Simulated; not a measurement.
## A vibration from a frozen displacement in ZnAg

Method: DFT PBEsol, scalar-relativistic, plane waves, PAW. The runs took a 420 eV cutoff, a Γ-centred 16×16×16 mesh and Gaussian smearing (0.15 eV). No spin polarisation. Energies are free energies at this smearing, counted from the undisturbed cell; pressure is positive in compression.

Zero of the scan (as given, not relaxed at this level; it stands at -3.9 GPa, and it needn't be the usual structure):

```xyz
2
Lattice="3.1560 0.0000 0.0000 0.0000 3.1560 0.0000 0.0000 0.0000 3.1560" Properties=species:S:1:pos:R:3 pbc="T T T"
Zn    1.5780    1.5780    1.5780
Ag    0.0000    0.0000    0.0000
```

Every Ag atom is moved by x along the Cartesian unit vector (-0.577, -0.577, -0.577); the cell and all other atoms stay fixed. The cell's volume is 31.43 Å³; the moved atoms weigh 107.868 u together and the others 65.380 u. Some rows repeat others by symmetry and weren't run.

```
  x (Å)  ΔE (meV/cell) total force on the moved atoms along the move (eV/Å) pressure (GPa)
-0.1000          16.33                                                0.3319         -3.4508
-0.0875          12.45                                                0.2882         -3.5469
-0.0750           9.12                                                0.2454         -3.6300
-0.0625           6.31                                                0.2033         -3.7001
-0.0500           4.03                                                0.1619         -3.7573
-0.0375           2.26                                                0.1211         -3.8018
-0.0250           1.01                                                0.0805         -3.8335
-0.0125           0.25                                                0.0402         -3.8525
 0.0000           0.00                                                0.0000         -3.8588
 0.0125           0.25                                               -0.0402         -3.8525
 0.0250           1.01                                               -0.0805         -3.8335
 0.0375           2.26                                               -0.1211         -3.8018
 0.0500           4.03                                               -0.1619         -3.7573
 0.0625           6.31                                               -0.2033         -3.7001
 0.0750           9.12                                               -0.2454         -3.6300
 0.0875          12.45                                               -0.2882         -3.5469
 0.1000          16.33                                               -0.3319         -3.4508
```

Problem. What frequency belongs to this motion?

Solution. The force constant is k = −dF/dx = 3.215 eV/Å², from the parabola through x = -0.0125, 0 and 0.0125. In every cell the moved atoms swing against the rest, so the mass is μ = m₁m₂/(m₁ + m₂) = 40.707 u, and ν̃ = 521.5 cm⁻¹ × √(|k|/μ) = 147 cm⁻¹, at this cell's pressure of -3.9 GPa. To first order in x, and within 1 %, the force on every atom lies along the move and, within each of the two groups, in proportion to the atom's mass, so this is itself a mode at the zone centre of this cell.

Problem. How far does the harmonic law reach?

Solution. At x = -0.100 Å, kx²/2 = 16.07 meV against the computed 16.33 meV (+1.6 %): the well is still close to harmonic there.

In a metal these slopes depend on the k mesh and the smearing.

Timing: 9 of the runs behind this (PBEsol single point; inputs of 2 atoms) took 7.4 to 60 s of wall time each (median 43 s), on one thread of Arm Neoverse N1 or Arm Neoverse V2. Launch command: `dft run input.yaml --threads 1 --pin off --max-ram 2560MiB --backend cpu --events-out ev --progress --plain --runs-dir out`. The hosts were shared with other jobs. The program was a development build.
